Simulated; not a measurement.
## TaBiO4 (Cmcm) at 2 levels of theory

One geometry, relaxed with PBE; plane waves with PAW potentials, scalar-relativistic. No spin polarisation. Gaps are the least over mesh and band path; pressure is positive in compression.

```cif
data_structure
_symmetry_space_group_name_H-M 'P 1'
_symmetry_Int_Tables_number 1
_cell_length_a 8.0440
_cell_length_b 8.0440
_cell_length_c 5.6974
_cell_angle_alpha 90.000
_cell_angle_beta 90.000
_cell_angle_gamma 151.639
_cell_volume 175.12
loop_
_atom_site_label
_atom_site_type_symbol
_atom_site_fract_x
_atom_site_fract_y
_atom_site_fract_z
_atom_site_occupancy
Ta1 Ta 0.91666 0.08334 0.25000 1
Ta2 Ta 0.08334 0.91666 0.75000 1
Bi1 Bi 0.69698 0.30302 0.25000 1
Bi2 Bi 0.30302 0.69698 0.75000 1
O1 O 0.00000 0.00000 0.00000 1
O2 O 0.00000 0.00000 0.50000 1
O3 O 0.40626 0.59374 0.25000 1
O4 O 0.59374 0.40626 0.75000 1
O5 O 0.81367 0.18633 0.48713 1
O6 O 0.18633 0.81367 0.98713 1
O7 O 0.18633 0.81367 0.51287 1
O8 O 0.81367 0.18633 0.01287 1
```

| level | cutoff (eV) | k mesh | gap (eV) | pressure (GPa) |
| --- | --- | --- | --- | --- |
| PBE | 420 | 8×8×6 | 2.29 | 0.0 |

Question: What comes out on the same cell with r2SCAN?

Answer:
```
 level  cutoff (eV)  k mesh  gap (eV)  pressure (GPa)
r2SCAN          500   8×8×6      2.67            -4.9
```

Spin-orbit coupling matters for the bands of heavy elements and is left out.

It was relaxed from a measured cell (COD).

Wall-clock times with 12 atoms in the input, where recorded: PBE cell relaxation, 2.9 min; PBE single point, 5.3 min; r2SCAN single point, 8.7 min. They ran on one thread of Intel Xeon Platinum 8375C (Ice Lake). Launch command: `dft run input.yaml --threads 1 --pin off --max-ram 2560MiB --backend cpu --events-out ev --progress --plain --runs-dir out`. This isn't a like-for-like benchmark. The hosts were shared, so the times are rough. The program was a development build.
